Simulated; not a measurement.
## Sr₂SiS₄ — field gradients at the nuclei

The cell is a Materials Project structure (computed, not necessarily an observed phase), atoms as given.

Space group P2_1/m (No. 11); a = 6.6087, b = 6.6595, c = 8.2623 Å, β = 108.22°.

| site | Wyckoff | site symmetry | x | y | z |
| --- | --- | --- | --- | --- | --- |
| Sr1 | 2e | m | 0.2837 | 0.7500 | 0.9518 |
| Sr3 | 2e | m | 0.2248 | 0.7500 | 0.4293 |
| Si | 2e | m | 0.7213 | 0.7500 | 0.7968 |
| S7 | 2e | m | 0.8865 | 0.7500 | 0.0616 |
| S9 | 2e | m | 0.9169 | 0.7500 | 0.6357 |
| S11 | 4f | 1 | 0.5104 | 0.5020 | 0.7372 |

One atom of each set is listed.

All values are calculated (DFT, r2SCAN, plane waves and PAW, scalar-relativistic, 500 eV cutoff, Γ-centred 5×4×4 k-points, Fermi–Dirac smearing 0.02 eV), not measured.

Conventions: |V_zz| ≥ |V_yy| ≥ |V_xx|, η = (V_xx − V_yy)/V_zz, C_Q = eQV_zz/h.

Sr-87: I = 9/2, Q = 305.0 mb; 33S: I = 3/2, Q = -69.40 mb. Nuclear quadrupole moments: year-2017 set (Pyykkö).

**Question.** What field gradients does the calculation give at each kind of site?

**Answer.** 

```
site  atoms                                                        first shell  V_zz (10²¹ V/m²)     η  C_Q (MHz)
 Sr1      2  9 S at 2.96–3.80 Å; also 4 Si at 3.51–3.93 Å, 2 Sr at 4.08–4.21 Å             -4.34  0.58      -32.0
 Sr3      2                                                 8 S at 3.04–3.46 Å             -2.36  0.61      -17.4
  Si      2                                                 4 S at 2.12–2.13 Å              0.35  0.38          –
  S7      2                           1 Si at 2.12 Å; also 2 Sr at 3.03–3.16 Å             10.65  0.11      -17.9
  S9      2                           1 Si at 2.13 Å; also 2 Sr at 2.96–3.04 Å             10.37  0.31      -17.4
 S11      4                           1 Si at 2.12 Å; also 4 Sr at 3.01–3.13 Å              8.88  0.07      -14.9
```

At S7, S9 and S11 V_zz points along its bond to Si (within 7°) in each case.

Si has no stable isotope with a ground-state quadrupole moment in the table, so no C_Q is given.

Without spin–orbit coupling (the program notes it for Sr) the gradients can shift by some per cent, and by up to a factor of two, as the program warns.

Hardware: 1 thread of Arm Neoverse V2 (aarch64; 32 cores open to the job, memory cap 2.5 GiB, no GPU), a shared host with a load of 0.7 a core. Wall time 2.2 min, CPU time 2.2 min, peak memory 1.5 GiB.
